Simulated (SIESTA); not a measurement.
Crystal: TiAg.

```
CELL_PARAMETERS angstrom
2.90381 0.00000 0.00000
0.00000 2.90381 0.00000
0.00000 0.00000 8.13270
ATOMIC_POSITIONS crystal
Ag 0.50000 0.00000 0.62675
Ag 0.00000 0.50000 0.37325
Ti 0.50000 0.00000 0.11651
Ti 0.00000 0.50000 0.88349
```

The cell comes from a database or a generator and needn't be the stable form of this composition.

```yaml
Program: SIESTA 5.4.2
Task: single point
Functional: PBEsol
Potentials_or_basis: PseudoDojo 0.4 standard (PBEsol files)
Basis: DZP (energy shift 0.003 Ry; two zetas on semicore shells)
Grid_cutoff: 800 Ry
Energy_shift: 0.003 Ry
k_mesh: 9 × 9 × 4
Occupations: fermi-dirac, width 0.05 eV
Spin: no spin polarisation
```

On this cell: pressure -3.8 GPa; largest force 0.101 eV/Å; band gap on the k mesh none (metal or under the smearing width).

The same run follows on a disturbed copy (atoms moved at random, drawn with an rms of 0.05 Å):

```xyz
4
Lattice="2.9038 0.0000 0.0000 0.0000 2.9038 0.0000 0.0000 0.0000 8.1327" Properties=species:S:1:pos:R:3 pbc="T T T"
Ag    1.4873   -0.0083    5.1221
Ag    0.0391    1.4394    3.0045
Ti    1.4559    0.0617    0.9443
Ti    0.0113    1.4759    7.1943
```

Task: What changes?

Result: The energy (extrapolated to zero smearing) moves by +2.8 meV/atom; pressure -3.6 GPa; largest force 0.292 eV/Å; band gap on the k mesh none (metal or under the smearing width).

Forces in eV/Å, atoms in the order of the input:
```
Ag  -0.036  0.045 -0.143
Ag  -0.066  0.121  0.190
Ti   0.088 -0.258 -0.103
Ti   0.011  0.091  0.057
```

Stress tensor (GPa, compression positive):
```
-3.77 -0.01  0.03
-0.01 -3.78 -0.29
 0.03 -0.29 -3.27
```

Caveats: short orbitals over semicore shells can move pressures by several GPa; the basis of atomic orbitals isn't converged, which shifts pressures, moduli and gaps.

Of two timed runs behind this (PBEsol single point; inputs of 4 atoms), the shorter took 2.1 min of wall time and the longer 2.2 min, on one thread of Intel Xeon 6975P-C (Granite Rapids). Launch command: `siesta TiAg.fdf > TiAg.out 2>&1`. The hosts were shared, so the times are rough.
